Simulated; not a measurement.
Crystal: SiO2.

```xyz
9
Lattice="4.9150 0.0000 0.0000 -2.4575 4.2565 0.0000 0.0000 0.0000 5.4313" Properties=species:S:1:pos:R:3 pbc="T T T"
Si    2.3047    0.0000    1.8104
Si   -1.1523    1.9959    3.6209
Si    1.3051    2.2606    0.0000
O     2.7648    2.4969    4.7892
O     3.2374    0.6137    2.9788
O     1.3702    1.1459    1.1683
O    -1.0873    3.1105    2.4525
O     0.7800    3.6428    0.6421
O     0.3073    1.7596    4.2630
```

The cell comes from a database or a generator and needn't be the stable form of this composition.

A run of the program on this cell left the log below. Logs are shortened: lines on timing, memory, paths and dates and some standing lists are left out, and cuts for length are marked.

```text
Warning: RAYON_NUM_THREADS=4 ignored (pool sized by the plan → 4); use --threads N
scf.n_extra_bands = 22 over 24 filled bands (N_el = 48.0): the run solves 46 bands
Engine: dft, x86_64-unknown-linux-gnu
Pseudopotentials: kind: paw
Pseudopotential: Si, paw, valence charge 4, recommended cutoff 420 eV (normal), Si.paw
Pseudopotential: O, paw, valence charge 6, recommended cutoff 420 eV (normal), O.paw
Functional definition: PBE
  parameter kappa = 0.804
  parameter beta = 0.06672455060314922
  exchange = pbe_x(kappa = kappa, mu = beta*pi^2/3)
  correlation = pbe_c(beta = beta)
Crystal: 9 atoms, lattice volume = 113.625 Å³
Basis set: ecut = 420 eV, 2209 PW (Γ), exchange–correlation on 72×72×80 points (8 copies of the dense FFT grid, shifted against one another)
Bands: 46, of which v1, the nominal top of the filled ones, is band 24 counted from 1 (23 counted from 0)
Symmetry: 6 space group operations
Space group: P3121 (ITA 152), of the structure as read, at distance tolerance 4.8e-5 Å
k-points: 27 of 180 (time reversal used)
Non-local potential: Si, projectors of the file, l = 0: 2, l = 1: 2, l = 2: 2
Non-local potential: O, projectors of the file, l = 0: 2, l = 1: 2, l = 2: 1
PAW form: soft (Blöchl's): semilocal exchange-correlation on the pseudo side does not see the compensation charge
PAW one-centre angular grid: Si, 110 points (default); XC on 64 Gauss nodes
[... 18 lines left out ...]
E sigma→0 (E₀):  -5322.152268 eV
Fermi energy:    5.558925 eV
--- Per-component energies (eV) ---
  E_band       = -206.187091
  E_kinetic    = 1209.511592
  E_local      = -2953.242196  (includes V_loc(G=0)·N_el)
  E_nonlocal   = 361.063287
  E_hartree    = 1059.326364
  E_xc         = -613.376938
  E_vxc        = -712.044694  (∫ρ·V_xc dr)
  E_paw        = -2494.068479  (= ΣΔE_a)
  E_vpaw       = -230.143627  (= ΣTr[D̂ρ^β])
  E_aug_tail   = 0.015639  (compensation charges beyond the density's cutoff)
  E_ewald      = -1891.381536
  E_smearing   = -0.000000  (= −TS)
  E_closure    = 0.000000  (closes the sum)
  Σ components = -5322.152268   (vs F -5322.152268, Δ=0.00e0)
--- Forces (eV/Å), atoms counted from 1 ---
  atom   1  Si     0.02125679     0.00000000     0.00000000
  atom   2  Si    -0.01062840     0.01840892    -0.00000000
  atom   3  Si    -0.01062840    -0.01840892     0.00000000
  atom   4  O      0.10214301     0.22661001     0.13872203
  atom   5  O      0.14517852    -0.20176345     0.13872203
  atom   6  O     -0.24732153    -0.02484657     0.13872203
  atom   7  O     -0.24732153     0.02484657    -0.13872203
  atom   8  O      0.14517852     0.20176345    -0.13872203
  atom   9  O      0.10214301    -0.22661001    -0.13872203
  max |Σ_I F_I| component: 5.55e-17 eV/Å
--- Stress (GPa, compression-positive) ---
        5.578794       0.000000       0.000000
        0.000000       5.578794      -0.000000
        0.000000      -0.000000       5.373466
  P = ⅓ Tr σ = 5.5104 GPa (55.104 kbar)
--- Band table (eV; the first three rows and the last of 27) ---
  k-point 0: bands = ["-16.8836", "-15.3702", "-15.3702", "-14.7175", "-14.6906", "-14.6906", "-5.6992", "-5.6992", "-2.8926", "-2.8486", "-2.6804", "-2.6804", "-0.4160", "-0.4160", "-0.1646", "0.0660", "1.0378", "1.0378", "1.0631", "1.5009", "1.5009", "1.8102", "2.1993", "2.1993", "8.4470", "11.7847", "11.7847", "12.2502", "12.2502", "13.4532", "14.1455", "14.7002", "15.1054", "15.1054", "15.7368", "15.7368", "16.5511", "17.3956", "17.4164", "17.4164", "17.5236", "17.5236", "19.1059", "19.1059", "20.3324", "21.0189"]
  k-point 1: bands = ["-16.8060", "-15.8110", "-14.9943", "-14.7168", "-14.7023", "-14.6778", "-6.3610", "-4.8825", "-3.0475", "-2.9195", "-2.8878", "-2.3802", "-0.5013", "-0.2278", "-0.1144", "0.1990", "0.8525", "0.9621", "1.0264", "1.1384", "1.4832", "1.9095", "2.2389", "2.3814", "8.8403", "11.6100", "11.8175", "11.8631", "12.5811", "13.4229", "13.6961", "14.7480", "14.7825", "15.0345", "15.6097", "16.1414", "16.3816", "16.9070", "17.4128", "17.6569", "17.7638", "17.9380", "18.6267", "19.6856", "20.1904", "20.2133"]
  k-point 2: bands = ["-16.5816", "-16.2355", "-14.7733", "-14.7147", "-14.7103", "-14.6692", "-6.7337", "-4.0721", "-3.4299", "-3.0373", "-3.0102", "-2.1441", "-0.3483", "-0.1308", "-0.0786", "0.4169", "0.6118", "0.6854", "0.8174", "0.9958", "1.3346", "2.1524", "2.3749", "2.3899", "9.8168", "10.9630", "11.5899", "11.8798", "12.5902", "13.0655", "13.9147", "14.2912", "14.2951", "15.3739", "15.5498", "16.2066", "16.3859", "16.5351", "17.0860", "17.9781", "18.0329", "18.2287", "18.5926", "19.6683", "20.2249", "20.2460"]
  k-point 26: bands = ["-16.2942", "-15.7811", "-15.5654", "-14.8060", "-14.7658", "-14.7365", "-5.3892", "-4.9048", "-4.0050", "-2.7016", "-2.4604", "-2.4374", "-0.7404", "-0.3008", "-0.2761", "0.5385", "0.5679", "0.6056", "1.4356", "1.4363", "1.6086", "1.8331", "1.8780", "2.0710", "11.3902", "12.0694", "12.2382", "12.5404", "12.6772", "12.7460", "13.4849", "13.5974", "14.0935", "14.1468", "14.4038", "14.6869", "15.9941", "16.5002", "17.1658", "18.4595", "18.8145", "19.3738", "19.4257", "19.7631", "20.2339", "20.3843"]
```

Write the input and the command behind it.

Band structure with PBE, no spin polarisation. The files as run (others can give the same):

input.yaml
```yaml
crystal:
  lattice:
    - [4.9149661767, 0.0, 0.0]
    - [-2.4574830884, 4.2564855678, 0.0]
    - [0.0, 0.0, 5.43130114]
  atoms:
    - { symbol: Si, position: [0.46891141, 0.0, 0.3333333333] }
    - { symbol: Si, position: [0.0, 0.46891141, 0.6666666667] }
    - { symbol: Si, position: [0.53108859, 0.53108859, 0.0] }
    - { symbol: O, position: [0.85582882, 0.58660571, 0.8817756867] }
    - { symbol: O, position: [0.73077689, 0.14417118, 0.5484423533] }
    - { symbol: O, position: [0.41339429, 0.26922311, 0.21510902] }
    - { symbol: O, position: [0.14417118, 0.73077689, 0.4515576467] }
    - { symbol: O, position: [0.58660571, 0.85582882, 0.1182243133] }
    - { symbol: O, position: [0.26922311, 0.41339429, 0.78489098] }
hamiltonian:
  xc: pbe
  pseudopotentials: { kind: paw }
kpoints:
  mp_grid: { grid: [6, 6, 5] }
  band_path:
    path:
      - [[0.0, 0.0, 0.0], [0.5, 0.0, 0.0], [0.3333333333, 0.3333333333, 0.0], [0.0, 0.0, 0.0], [0.0, 0.0, 0.5], [0.5, 0.0, 0.5], [0.3333333333, 0.3333333333, 0.5], [0.0, 0.0, 0.5]]
      - [[0.5, 0.0, 0.5], [0.5, 0.0, 0.0]]
      - [[0.3333333333, 0.3333333333, 0.0], [0.3333333333, 0.3333333333, 0.5]]
    npoints: 10
scf:
  occupations: { method: fermi_dirac, width: 0.05 }
  n_extra_bands: 22
output:
  forces: true
  stress: true
  eigenvalues: true
  fatbands: true
```

Potentials or basis: built-in PAW.
Launch:
```console
$ dft run input.yaml --threads 4 --pin off --max-ram 11264MiB --backend cpu --events-out ev --progress --plain --runs-dir out
```

Caveat: the pressure holds a Pulay correction of +0.6 GPa for the finite cutoff.

Time and hardware: a run of the PBE band structure behind this (9 atoms in its input) needed 18 s of wall time on 4 threads of Arm Neoverse V1, with a peak memory of 0.54 GiB. The host was shared, and the program was a development build.
